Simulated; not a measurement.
# CO2 with nitrogen replacing O — gradients around a point defect

Defect: nitrogen replacing O, cell charge -1, 48 atoms; a supercell of CO2 (space group R-3c) built from a computed structure from the Materials Project (it need not be an observed phase), with the ions relaxed around the defect (PBE).

Space group R3:H (No. 146); a = 9.7835, c = 24.3110 Å, γ = 120.00°.

| site | Wyckoff | site symmetry | x | y | z |
| --- | --- | --- | --- | --- | --- |
| C1 | 3a | 3. | 0.0000 | 0.0000 | 0.0000 |
| C2 | 3a | 3. | 0.0000 | 0.0000 | 0.5097 |
| C3 | 3a | 3. | 0.0000 | 0.0000 | 0.7503 |
| C4 | 3a | 3. | 0.0000 | 0.0000 | 0.2553 |
| C5 | 9b | 1 | 0.9114 | 0.5815 | 0.4582 |
| C6 | 9b | 1 | 0.2429 | 0.2422 | 0.6202 |
| C11 | 9b | 1 | 0.9995 | 0.2478 | 0.3765 |
| C12 | 9b | 1 | 0.3240 | 0.9104 | 0.5396 |
| N | 3a | 3. | 0.0000 | 0.0000 | 0.5590 |
| O18 | 3a | 3. | 0.0000 | 0.0000 | 0.0480 |
| O19 | 3a | 3. | 0.0000 | 0.0000 | 0.7983 |
| O20 | 3a | 3. | 0.0000 | 0.0000 | 0.3034 |
| O21 | 3a | 3. | 0.0000 | 0.0000 | 0.9520 |
| O22 | 3a | 3. | 0.0000 | 0.0000 | 0.4594 |
| O23 | 3a | 3. | 0.0000 | 0.0000 | 0.7023 |
| O24 | 3a | 3. | 0.0000 | 0.0000 | 0.2074 |
| O25 | 9b | 1 | 0.6527 | 0.8648 | 0.7714 |
| O26 | 9b | 1 | 0.3260 | 0.1964 | 0.6050 |
| O31 | 9b | 1 | 0.2015 | 0.8366 | 0.5184 |
| O32 | 9b | 1 | 0.8712 | 0.1835 | 0.3587 |
| O37 | 9b | 1 | 0.6856 | 0.8136 | 0.3936 |
| O38 | 9b | 1 | 0.3503 | 0.1310 | 0.2273 |
| O43 | 9b | 1 | 0.1275 | 0.8299 | 0.6379 |
| O44 | 9b | 1 | 0.7941 | 0.1643 | 0.4782 |

One atom of each set is listed; the run and its k-mesh use a cell of 48 atoms with edges of 9.88, 9.88, 9.88 Å.

All values are calculated (DFT, PBE, plane waves and PAW, scalar-relativistic, 420 eV cutoff, Γ-centred 3×3×3 k-points, Fermi–Dirac smearing 0.01 eV, cell charge -1), not measured.

Conventions: |V_zz| ≥ |V_yy| ≥ |V_xx|, η = (V_xx − V_yy)/V_zz, C_Q = eQV_zz/h.

Moments used: Q(14N) = 20.44 mb; Q(17O) = -25.58 mb. A dash for C_Q marks nuclei without such a moment.

The last gradient column comes from a run on the pure host: its own cell of 24 atoms at the same lattice, PBE, 4×4×4 k-points, ions relaxed with PBE. Small differences can come from the two k-meshes.

Problem. List the sites by distance from the defect with their parameters.

Solution. The run is not spin-polarised.

| site | atoms alike | distance (Å) | to the next image (Å) | V_zz (10²¹ V/m²) | η | C_Q (MHz) | V_zz (η) in the pure host |
| --- | --- | --- | --- | --- | --- | --- | --- |
| N | 1 | 0.00 | 9.78 | -0.92 | 0.00 | -0.456 | O 7.25 (0.00) |
| C2 | 1 | 1.20 | 8.92 | -2.42 | 0.00 | – | -2.90 (0.00) |
| O22 | 1 | 2.42 | 8.01 | 10.96 | 0.00 | -6.78 | 7.25 (0.00) |
| C6 | 3 | 2.80 | 7.56 | -2.97 | 0.01 | – | -2.91 (0.00) |
| O26 | 3 | 3.00 | 7.40 | 7.23 | 0.19 | -4.47 | 7.18 (0.02) |
| O43 | 3 | 3.17 | 7.77 | 7.53 | 0.11 | -4.66 | 7.18 (0.02) |
| C1 | 1 | 6.23 | 6.23 | -2.89 | 0.00 | – | -2.90 (0.00) |
| O18 | 1 | 6.80 | 6.80 | 7.35 | 0.00 | -4.55 | 7.25 (0.00) |

The nearest sites are listed, then the nearest (where missing) and the farthest of each element: 8 of 24 sites, with |V_zz| up to 7.48 on the others.

Against the pure host, among the host's own atoms, the gradient tensor moves most on O22 at 2.42 Å, by 3.71 along its most changed direction (V_zz from 7.25 to 10.96); on O18, the farthest listed (6.80 Å), it moves by 0.11.

The impurity has 1 C at 1.20 Å.

The defect repeats with the cell of 48 atoms, so it feels its images. C1 and O18 lie about as near to a second image as to the first, so V_zz and η there (zeros too) aren't those beside a lone defect. The relaxation keeps the site symmetry 3 of the start, so the impurity can move only along its axis; a start off the site could end lower. A uniform background compensates the cell's charge.

Run times: of two timed runs behind this (inputs of 24 to 48 atoms), the shorter took 17 s of wall time and the longer 12 min, on 1 to 4 threads of Arm Neoverse V1 or Arm Neoverse V2. Launch command of the longer: `dft run input.yaml --threads 1 --pin off --max-ram 3072MiB --backend cpu --events-out ev --progress --plain --runs-dir out`. The machines were shared, so the times are rough. The program was a development build.
